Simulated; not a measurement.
**NbIr: how the settings move a relaxation**

Question: which choices in the input matter for NbIr?

Method: reference: DFT, PBEsol, PAW with the program's default frozen-core files, scalar-relativistic; relaxation of cell and atoms.

## 1. The structure to begin with

It takes space group P4/mmm (No. 123, tetragonal). The conventional cell has a = 2.850 Å, b = 2.850 Å, c = 3.861 Å, α = 90.00°, β = 90.00°, γ = 90.00°. Nb (site symmetry 4/mmm) has 8 Ir at 2.79 Å and 4 Nb at 2.85 Å as nearest neighbours. Around Ir (site symmetry 4/mmm) lie 8 Nb at 2.79 Å and 4 Ir at 2.85 Å.

Structure file:

```cif
data_structure
_symmetry_space_group_name_H-M 'P4/mmm'
_symmetry_Int_Tables_number 123
_cell_length_a 2.8503
_cell_length_b 2.8503
_cell_length_c 3.8610
_cell_angle_alpha 90.000
_cell_angle_beta 90.000
_cell_angle_gamma 90.000
_cell_volume 31.37
loop_
_atom_site_label
_atom_site_type_symbol
_atom_site_symmetry_multiplicity
_atom_site_Wyckoff_symbol
_atom_site_fract_x
_atom_site_fract_y
_atom_site_fract_z
_atom_site_occupancy
Nb1 Nb 1 d 0.50000 0.50000 0.50000 1
Ir1 Ir 1 a 0.00000 0.00000 0.00000 1
```

## 2. Baseline

The input, input.yaml:

```yaml
crystal:
  lattice:
    - [2.850347435, 0.0, 0.0]
    - [0.0, 2.850347435, 0.0]
    - [0.0, 0.0, 3.861]
  atoms:
    - { symbol: Nb, position: [0.5, 0.5, 0.5] }
    - { symbol: Ir, position: [0.0, 0.0, 0.0] }
kpoints:
  mp_grid: { grid: [14, 14, 10] }
scf:
  occupations: { method: fermi_dirac, width: 0.08 }
hamiltonian:
  xc: pbesol
  pseudopotentials: { kind: paw }
relax:
  f_tol: 0.002
  max_steps: 80
  cell: {}
output:
  forces: true
  stress: true
```

Run with:

```bash
$ dft run input.yaml --threads 1 --pin off --max-ram 3072MiB --backend cpu --events-out ev --progress --plain --runs-dir out
```

The main lines of its log:

```text
[...]
Basis set: ecut = 420 eV, 625 PW (Γ), exchange–correlation on 40×40×54 points (8 copies of the dense FFT grid, shifted against one another)
[...]
k-points: 216 of 1960
[...]
SCF iter   1: F=—  HF=-16295.565426 eV  |F-HF|=—  |Δ(HF+E_count)|=         —  Δρ=4.47e-3  dr2=4.31e-3  ethr=1.77e-3  ⟨swp⟩=4.2  Hψ=16416  notcnv=0
preconditioner: auto → none  [metal: Δε(μ)=0.010 eV  Ē_g=5.733 eV  σ=0.080 eV  W_gap=0.03  n_scr=6 (ndim 8)  ℏωp=24.8 eV  f_vac=0.000  D(μ)=1.64/eV (n_scr^D=14)  sad-step TF]
SCF iter   2: F=—  HF=-16295.566706 eV  |F-HF|=—  |Δ(HF+E_count)|=   1.28e-3  Δρ=2.62e-3  dr2=1.58e-3  ethr=1.44e-5  ⟨swp⟩=2.0  Hψ=7029  notcnv=0
[...]
relax step   1: F+E_penalty+E_count = -16295.56662795 eV  Δ(F+E_penalty+E_count) = +0.000e0 eV  max|allowed force component| = 5.226e-30 eV/Å  Δτ_max = 0.0000 Å  P = -2.166 GPa  Ω = 31.369 Å³  (6 SCF iters, dr2 threshold 1.00e-7 eV, accepted)
[...]
Basis set: ecut = 420 eV, 617 PW (Γ), exchange–correlation on 40×40×54 points (8 copies of the dense FFT grid, shifted against one another)
[...]
relax step   2: F+E_penalty+E_count = -16295.55879174 eV  Δ(F+E_penalty+E_count) = +7.836e-3 eV  max|allowed force component| = 6.824e-29 eV/Å  Δτ_max = 0.0000 Å  P = +5.483 GPa  Ω = 30.537 Å³  energy of the carried Pulay correction = +2.157e-4 eV  (6 SCF iter
[...]
relax step   3: F+E_penalty+E_count = -16295.56849105 eV  Δ(F+E_penalty+E_count) = -1.863e-3 eV  max|allowed force component| = 1.578e-30 eV/Å  Δτ_max = 0.0000 Å  P = -0.072 GPa  Ω = 31.127 Å³  energy of the carried Pulay correction = +6.208e-5 eV  (7 SCF iter
[...]
relax step   4: F+E_penalty+E_count = -16295.56849510 eV  Δ(F+E_penalty+E_count) = -4.046e-6 eV  max|allowed force component| = 1.578e-30 eV/Å  Δτ_max = 0.0000 Å  P = -0.000 GPa  Ω = 31.119 Å³  energy of the carried Pulay correction = +6.417e-5 eV  (6 SCF iter
[...]
SCF iter   7: F=-16295.568428 eV  HF=-16295.568428 eV  |F-HF|=0.00e0  |Δ(HF+E_count)|=    0.00e0  Δρ=7.83e-10  dr2=1.42e-16  ethr=1.00e-12  ⟨swp⟩=1.0  Hψ=4104  notcnv=0
SCF iter   8: F=-16295.568428 eV  HF=-16295.568428 eV  |F-HF|=7.28e-12  |Δ(HF+E_count)|=    0.00e0  Δρ=1.28e-10  dr2=3.48e-18  ethr=1.00e-12  ⟨swp⟩=1.5  Hψ=9209  notcnv=0
[...]
relax step   5: F+E_penalty+E_count = -16295.56842805 eV  Δ(F+E_penalty+E_count) = +6.704e-5 eV  max|allowed force component| = 1.775e-30 eV/Å  Δτ_max = 0.0000 Å  P = +0.002 GPa  Ω = 31.119 Å³  stress off target by 1.92e-3 GPa  SCF on the basis re-selected at 
[...]
SCF converged after 8 iterations
Free energy (F): -16295.568428 eV
[...]
E sigma→0 (E₀):  -16295.551085 eV
[...]
Fermi energy:    21.883645 eV
[...]
  P = ⅓ Tr σ = 0.0019 GPa (0.019 kbar)
--- Relaxed structure (4 steps of the walk, 3 accepted, 1 SCFs on fresh bases) ---
[...]
```

Run time: 27 s. Hardware: 1 thread of Intel Xeon Platinum 8488C (Sapphire Rapids), shared host; peak memory 0.48 GiB.

## 3. Changing settings: starting moments, eigensolver.kind davidson, spin_polarized true

The input, input.yaml:

```yaml
crystal:
  lattice:
    - [2.850347435, 0.0, 0.0]
    - [0.0, 2.850347435, 0.0]
    - [0.0, 0.0, 3.861]
  atoms:
    - { symbol: Nb, position: [0.5, 0.5, 0.5], spin: 3.0 }
    - { symbol: Ir, position: [0.0, 0.0, 0.0], spin: 1.0 }
kpoints:
  mp_grid: { grid: [14, 14, 10] }
scf:
  occupations: { method: fermi_dirac, width: 0.08 }
  eigensolver: { kind: davidson }
hamiltonian:
  xc: pbesol
  pseudopotentials: { kind: paw }
relax:
  f_tol: 0.002
  max_steps: 80
  cell: {}
output:
  forces: true
  stress: true
magnetization:
  spin_polarized: true
```

Run with:

```bash
$ dft run input.yaml --threads 1 --pin off --max-ram 3072MiB --backend cpu --events-out ev --progress --plain --runs-dir out
```

Log:

```text
Engine: dft
Pseudopotentials: kind: paw
Pseudopotential: Nb, paw, valence charge 13, recommended cutoff 420 eV (normal), Nb.paw
Pseudopotential: Ir, paw, valence charge 17, recommended cutoff 420 eV (normal), Ir.paw
Functional definition: PBEsol
  exchange = pbesol_x
  correlation = pbesol_c
Crystal: 2 atoms, lattice volume = 31.369 Å³
Basis set: ecut = 420 eV, 625 PW (Γ), exchange–correlation on 40×40×54 points (8 copies of the dense FFT grid, shifted against one another)
Bands: 21, of which v1, the nominal top of the filled ones, is band 15 counted from 1 (14 counted from 0)
Symmetry: 16 space group operations
Space group: P4/mmm (ITA 123), of the structure as read, at distance tolerance 3.2e-5 Å
Magnetic group: BNS 123.339 (UNI 999), of the structure as read, at distance tolerance 3.2e-5 Å
k-points: 216 of 1960
Non-local potential: Nb, projectors of the file, l = 0: 3, l = 1: 2, l = 2: 2, l = 3: 1
Non-local potential: Ir, projectors of the file, l = 0: 3, l = 1: 2, l = 2: 2, l = 3: 1
PAW form: soft (Blöchl's): semilocal exchange-correlation on the pseudo side does not see the compensation charge
PAW frozen core: Nb, regenerated for the run's functional, and the local potential with it (the file was generated under x = pbe(κ = 0.804, μ = 0.2195149727645171), c = pbe(β = 0.06672455060314922))
PAW frozen core: Ir, regenerated for the run's functional, and the local potential with it (the file was generated under x = pbe(κ = 0.804, μ = 0.2195149727645171), c = pbe(β = 0.06672455060314922))
PAW one-centre angular grid: Nb, 590 points (default); XC on 64 Gauss nodes
PAW one-centre angular grid: Ir, 590 points (default); XC on 64 Gauss nodes
Initial density: superposition of atomic densities (chi_scale 0.1, normalization cell)
Starting moments: Σ|m| = 4 μB on 2 of 2 sites
Initial wavefunctions: pseudopotential atomic-orbital guess
Functional: x = pbesol(κ = 0.804, μ = 0.12345679012345678), c = pbesol(β = 0.046)
iter 1 solved again at ethr=6.79e-3 eV; its pass at ethr=1.00e-1 eV (dr2=2.04e0 eV) is discarded
SCF iter   1: F=—  HF=-16293.718373 eV  |F-HF|=—  |Δ(HF+E_count)|=         —  Δρ=7.86e-2 (↑7.86e-2 ↓4.40e-2)  dr2=2.02e0  dr2_m=7.72e-1  M=1.510 μB ∫|m|=1.510 μB  β_m=0.30  ethr=6.79e-3  ⟨swp⟩=2.2  Hψ=42641  notcnv=0
Mixer restart at iter 1: flushing history
preconditioner: auto → none  [metal: Δε(μ)=0.002 eV  Ē_g=8.190 eV  σ=0.080 eV  W_gap=0.01  n_scr=6 (ndim 8)  ℏωp=24.8 eV  f_vac=0.000  D(μ)=1.46/eV (n_scr^D=14)  sad-step TF]
SCF iter   2: F=—  HF=-16294.293181 eV  |F-HF|=—  |Δ(HF+E_count)|=   5.75e-1  Δρ=6.13e-2 (↑6.13e-2 ↓3.51e-2)  dr2=1.38e0  dr2_m=4.69e-1  M=1.291 μB ∫|m|=1.291 μB  β_m=0.57  ethr=6.74e-3  ⟨swp⟩=2.0  Hψ=18146  notcnv=0  defer=2
SCF iter   3: F=—  HF=-16295.408530 eV  |F-HF|=—  |Δ(HF+E_count)|=    1.12e0  Δρ=2.47e-2 (↑2.15e-2 ↓2.47e-2)  dr2=9.99e-1  dr2_m=3.42e-2  M=0.496 μB ∫|m|=0.506 μB  β_m=0.46  ethr=4.60e-3  ⟨swp⟩=4.0  Hψ=25844  notcnv=0  defer=18
iter 4 solved again at ethr=5.08e-5 eV; its pass at ethr=3.33e-3 eV (dr2=1.52e-2 eV) is discarded
SCF iter   4: F=—  HF=-16295.432177 eV  |F-HF|=—  |Δ(HF+E_count)|=   2.36e-2  Δρ=9.81e-3 (↑7.51e-3 ↓9.81e-3)  dr2=1.50e-2  dr2_m=1.77e-2  M=0.365 μB ∫|m|=0.403 μB  β_m=0.73  ethr=5.08e-5  ⟨swp⟩=2.4  Hψ=37647  notcnv=0  defer=3
SCF iter   5: F=—  HF=-16295.564479 eV  |F-HF|=—  |Δ(HF+E_count)|=         —  Δρ=8.00e-3 (↑6.84e-3 ↓8.00e-3)  dr2=1.10e-2  dr2_m=1.43e-2  M=0.078 μB ∫|m|=0.099 μB  β_m=0.73  ethr=5.00e-5  ⟨swp⟩=3.4  Hψ=23419  notcnv=0  defer=2
Mixer restart at iter 5: flushing history
SCF iter   6: F=—  HF=-16295.569200 eV  |F-HF|=—  |Δ(HF+E_count)|=   4.72e-3  Δρ=4.87e-3 (↑4.87e-3 ↓3.04e-3)  dr2=1.64e-2  dr2_m=2.78e-3  M=0.038 μB ∫|m|=0.048 μB  β_m=0.68  ethr=3.65e-5  ⟨swp⟩=3.1  Hψ=23180  notcnv=0  defer=2
SCF iter   7: F=—  HF=-16295.566862 eV  |F-HF|=—  |Δ(HF+E_count)|=   2.34e-3  Δρ=3.75e-3 (↑1.92e-3 ↓3.75e-3)  dr2=1.24e-2  dr2_m=1.24e-3  M=0.027 μB ∫|m|=0.034 μB  β_m=0.58  ethr=3.65e-5  ⟨swp⟩=3.0  Hψ=22254  notcnv=0  defer=2
SCF iter   8: F=—  HF=-16295.566590 eV  |F-HF|=—  |Δ(HF+E_count)|=   2.73e-4  Δρ=9.55e-4 (↑7.21e-4 ↓9.55e-4)  dr2=3.38e-4  dr2_m=1.58e-4  M=0.011 μB ∫|m|=0.013 μB  β_m=0.58  ethr=3.65e-5  ⟨swp⟩=2.9  Hψ=17327  notcnv=0
SCF iter   9: F=—  HF=-16295.566618 eV  |F-HF|=—  |Δ(HF+E_count)|=   2.83e-5  Δρ=1.81e-4 (↑1.81e-4 ↓1.48e-4)  dr2=1.97e-6  dr2_m=7.37e-6  M=0.003 μB ∫|m|=0.003 μB  β_m=0.73  ethr=1.13e-6  ⟨swp⟩=3.0  Hψ=19128  notcnv=0
SCF iter  10: F=—  HF=-16295.566627 eV  |F-HF|=—  |Δ(HF+E_count)|=   9.59e-6  Δρ=4.63e-5 (↑4.63e-5 ↓3.67e-5)  dr2=8.29e-7  dr2_m=3.80e-7  M=0.001 μB ∫|m|=0.001 μB  β_m=0.68  ethr=6.56e-9  ⟨swp⟩=3.5  Hψ=22489  notcnv=0
SCF iter  11: F=—  HF=-16295.566628 eV  |F-HF|=—  |Δ(HF+E_count)|=   4.43e-7  Δρ=9.76e-6 (↑6.34e-6 ↓9.76e-6)  dr2=2.75e-8  dr2_m=5.89e-9  M=0.000 μB ∫|m|=0.000 μB  β_m=0.73  ethr=2.76e-9  ⟨swp⟩=3.0  Hψ=19857  notcnv=0
SCF iter  12: F=—  HF=-16295.566628 eV  |F-HF|=—  |Δ(HF+E_count)|=   4.88e-9  Δρ=2.59e-6 (↑1.33e-6 ↓2.59e-6)  dr2=2.10e-9  dr2_m=6.46e-10  M=-0.000 μB ∫|m|=0.000 μB  β_m=0.83  ethr=9.18e-11  ⟨swp⟩=3.0  Hψ=18540  notcnv=0
SCF iter  13: F=—  HF=-16295.566628 eV  |F-HF|=—  |Δ(HF+E_count)|=   2.03e-9  Δρ=4.37e-7 (↑2.78e-7 ↓4.37e-7)  dr2=2.58e-11  dr2_m=2.78e-11  M=-0.000 μB ∫|m|=0.000 μB  β_m=0.85  ethr=6.99e-12  ⟨swp⟩=3.0  Hψ=19051  notcnv=0
SCF iter  14: F=-16295.566628 eV  HF=-16295.566628 eV  |F-HF|=5.46e-12  |Δ(HF+E_count)|=  6.00e-11  Δρ=6.38e-8 (↑6.38e-8 ↓5.40e-8)  dr2=5.56e-13  dr2_m=8.89e-13  M=0.000 μB ∫|m|=0.000 μB  ethr=1.00e-12  ⟨swp⟩=2.1  Hψ=15786  notcnv=0
WARN: the starting moments were not kept: the SCF closed with an absolute magnetisation of 1.1e-6 μB, where they sum to 4 μB in size (2 sites). That is at most 0.1 of that sum. Measured as dr2_m measures the in/out step, that magnetisation stands 1.9e-13 eV from none, at or under the dr2_threshold of 1.0e-7 eV: it is no larger than a step whose dr2_m would equal this threshold. The system may hold no moment; this SCF shows only that its start led to no more than that. To try another start: raise the starting moments (crystal.atoms[].spin, magnetization.per_species, magnetization.initial_magnetization, or on a non-collinear deck that types none of these the spinor_matrix: blocks that start its atoms; where the total moment is fixed, keep their sum and leave initial_magnetization as it is; typed ones take the place of any that the run laid by itself, positive ones on a crystal's lanthanoids without a Hubbard term where scf.initial_density.shell_occupations: [] is typed) or, if the notice of its spin-set hold's release reads "site moments contracting" or "site moments show no strong build", lengthen the hold (scf.mixing.spin_hold: { on: { confirm: 4 } }). Each may lead to a state that holds a moment. A second SCF, from the converged charge density, with the starting moments and any scf.initial_density.shell_occupations laid on it anew, would have followed, and was not run: the deck does not ask for one (magnetization.retry_lost_moments is false, the default). To let it run, set magnetization.retry_lost_moments: true and run the deck again, where that key's refused combinations let it; where memory then withholds it, that run's warning says so.
SCF 1 converged in 14 iterations: F = -16295.566628 eV  dr2 = 5.56e-13
relax step   1: F+E_penalty+E_count = -16295.56662795 eV  Δ(F+E_penalty+E_count) = +0.000e0 eV  max|allowed force component| = 1.676e-30 eV/Å  Δτ_max = 0.0000 Å  P = -2.166 GPa  Ω = 31.369 Å³  (14 SCF iters, dr2 threshold 1.00e-7 eV, accepted)
[... 22 lines left out ...]
relax step   2: F+E_penalty+E_count = -16295.55879244 eV  Δ(F+E_penalty+E_count) = +7.836e-3 eV  max|allowed force component| = 7.889e-31 eV/Å  Δτ_max = 0.0000 Å  P = +5.483 GPa  Ω = 30.537 Å³  energy of the carried Pulay correction = +2.157e-4 eV  (9 SCF iters, dr2 threshold 2.00e-7 eV, rejected (line search))
[... 19 lines left out ...]
relax step   3: F+E_penalty+E_count = -16295.56849106 eV  Δ(F+E_penalty+E_count) = -1.863e-3 eV  max|allowed force component| = 5.226e-30 eV/Å  Δτ_max = 0.0000 Å  P = -0.072 GPa  Ω = 31.127 Å³  energy of the carried Pulay correction = +6.208e-5 eV  (12 SCF iters, accepted)
[... 14 lines left out ...]
relax step   4: F+E_penalty+E_count = -16295.56849510 eV  Δ(F+E_penalty+E_count) = -4.044e-6 eV  max|allowed force component| = 1.578e-30 eV/Å  Δτ_max = 0.0000 Å  P = -0.001 GPa  Ω = 31.119 Å³  energy of the carried Pulay correction = +6.418e-5 eV  (6 SCF iters, dr2 threshold 1.52e-8 eV, accepted)
[... 16 lines left out ...]
relax step   5: F+E_penalty+E_count = -16295.56842795 eV  Δ(F+E_penalty+E_count) = +6.715e-5 eV  max|allowed force component| = 9.861e-32 eV/Å  Δτ_max = 0.0000 Å  P = +0.002 GPa  Ω = 31.119 Å³  stress off target by 1.95e-3 GPa  SCF on the basis re-selected at this cell (its energy is not comparable with the rows above)  (8 SCF iters)
basis re-selected at this cell: Δ(F+E_penalty+E_count) = +6.715e-5 eV, ΔP = +0.002 GPa vs the last step (what re-selecting the basis moved, of the pressure what is left beyond the Pulay correction that the steps carried, after the strain that the cell walked since its last selection, with what the two solves' SCF thresholds leave and, on support functions, any second-order correction that the steps lacked; it is no measure of the basis error at this ecutwfc). This SCF's stress stands 1.95e-3 GPa from its target on what of the cell is left free (relax.cell.stress_tol is 5.00e-2 GPa) and its largest allowed force component is 9.86e-32 eV/Å (relax.f_tol is 2.00e-3 eV/Å): within both
SCF converged after 8 iterations
Magnetization: -0.0000 μB (15.0000 up, 15.0000 down)
Absolute magnetization: 0.0000 μB (∫|ρ↑−ρ↓|, with the PAW one-centre terms)
Spin contamination: 0.0000 ħ² per cell (⟨S²⟩ above its minimum at these occupations)
Per-site moments (μB) at R_I (Å): [(-1.3538102645015569e-8, 1.1486768640755165), (1.918841854464095e-9, 1.1486768640755165)]
Free energy (F): -16295.568428 eV
Harris-Foulkes:  -16295.568428 eV  (|F-HF|=1.82e-12)
Internal energy: -16295.533742 eV  (E = F + TS)
E sigma→0 (E₀):  -16295.551085 eV
Entropy (-TS):   -0.034686 eV (-17.343 meV/atom)
Fermi energy:    21.883645 eV
--- Per-component energies (eV) ---
  E_band       = -158.693557
  E_kinetic    = 1019.300919
  E_local      = -1845.191138  (includes V_loc(G=0)·N_el)
  E_nonlocal   = 196.628606
  E_hartree    = 663.734841
  E_xc         = -442.052753
  E_vxc        = -513.609971  (∫ρ·V_xc dr)
  E_paw        = -12106.310676  (= ΣΔE_a)
  E_vpaw       = -343.291717  (= ΣTr[D̂ρ^β])
  E_aug_tail   = 0.000067  (compensation charges beyond the density's cutoff)
  E_ewald      = -3782.097601
  E_core_change = 0.453994  (= ΣΔE_core)
  E_smearing   = -0.034686  (= −TS)
  E_closure    = 0.000000  (closes the sum)
  Σ components = -16295.568428   (vs F -16295.568428, Δ=0.00e0)
--- Forces (eV/Å), atoms counted from 1 ---
  atom   1  Nb     0.00000000     0.00000000     0.00000000
  atom   2  Ir     0.00000000     0.00000000     0.00000000
  max |Σ_I F_I| component: 1.97e-31 eV/Å
--- Stress (GPa, compression-positive) ---
        0.001870       0.000000       0.000000
        0.000000       0.001870       0.000000
        0.000000       0.000000       0.001946
  P = ⅓ Tr σ = 0.0019 GPa (0.019 kbar)
--- Relaxed structure (4 steps of the walk, 3 accepted, 1 SCFs on fresh bases) ---
  F+E_penalty+E_count = -16295.56842795 eV   max|allowed force component| = 9.861e-32 eV/Å   (the final SCF, on the basis selected at the relaxed cell)
  cell:  # Å, volume = 31.1188 Å³
    - [2.8399424260916653, 8.703150417329309e-35, 0.0]
    - [8.703150417329309e-35, 2.8399424260916653, 0.0]
    - [0.0, 0.0, 3.858371221312278]
  atoms:
    - { symbol: Nb, position: [0.5, 0.5, 0.49999999999999994] }
    - { symbol: Ir, position: [1.3196924264186479e-37, 0.0, 0.0] }
```

It took 64 s on 1 thread of Intel Xeon Platinum 8488C (Sapphire Rapids), shared host; peak memory 0.51 GiB.

With the changed spin polarisation and solver the energy stays within 0.5 meV/atom: no moment survives, so both runs end on the same non-magnetic state.

## 4. Comparison

| run | ending | energy change | pressure (GPa) | gap (eV) | force (eV/Å) | cycles | time |
| --- | --- | --- | --- | --- | --- | --- | --- |
| reference | converged | 0 | 0.0 | 0.00 | 0.00 | 33 | 27 s |
| 1: starting moments, eigensolver.kind davidson, spin_polarized true | converged | 0.0 meV/atom | 0.0 | 0.00 | 0.00 | 49 | 64 s |

What this shows: With the changed spin polarisation and solver the energy stays within 0.5 meV/atom: no moment survives, so both runs end on the same non-magnetic state.
